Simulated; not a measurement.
# Mn₂AlB₂ (Cmmm)

Theory: DFT PBE, scalar-relativistic, plane waves, PAW.

Cutoff 420 eV; k points 12×12×12 on the computed 5-atom cell (Γ-centred); Gaussian smearing, width 0.10 eV; collinear spin from starting moments 0.43 0.43 0 0 0 μB.

The structure is relaxed at this level of theory with its symmetry kept. Whether it is the stable form of this composition wasn't checked.

Space group Cmmm (No. 65). a = 2.892 Å, b = 11.078 Å, c = 2.830 Å, α = 90.00°, β = 90.00°, γ = 90.00°
```
atom site symmetry x y z
  Mn    4j m2m  0.0000  0.3546  0.5000
  Al    2a mmm  0.0000  0.0000  0.0000
   B    4i m2m  0.0000  0.2060  0.0000
```

```json
{
  "Space group": "Cmmm (No. 65)",
  "Volume per atom": "61.2 bohr³",
  "Formation energy from the elements' standard states (uncorrected)": "-0.459 eV/atom",
  "Kohn–Sham band gap": "none (metal)",
  "Density of states at the Fermi level": "2.00 states/eV per cell",
  "Löwdin character within 0.5 eV of the Fermi level": "Mn 3d 88 %",
  "Bader charges (e)": "Mn (2 in the cell) -0.06, Al (1 in the cell) 1.72, B (2 in the cell) -0.80",
  "Total moment": "0.76 μB per cell",
  "Site moments (μB; atoms counted from 1 over the whole cell)": "Mn (atom 1) 0.39, Mn (atom 2) 0.39"
}
```

Only this magnetic start was tried.

Cost: 1 run of about 3.1 core-minutes, on Arm Neoverse V1 (shared hosts).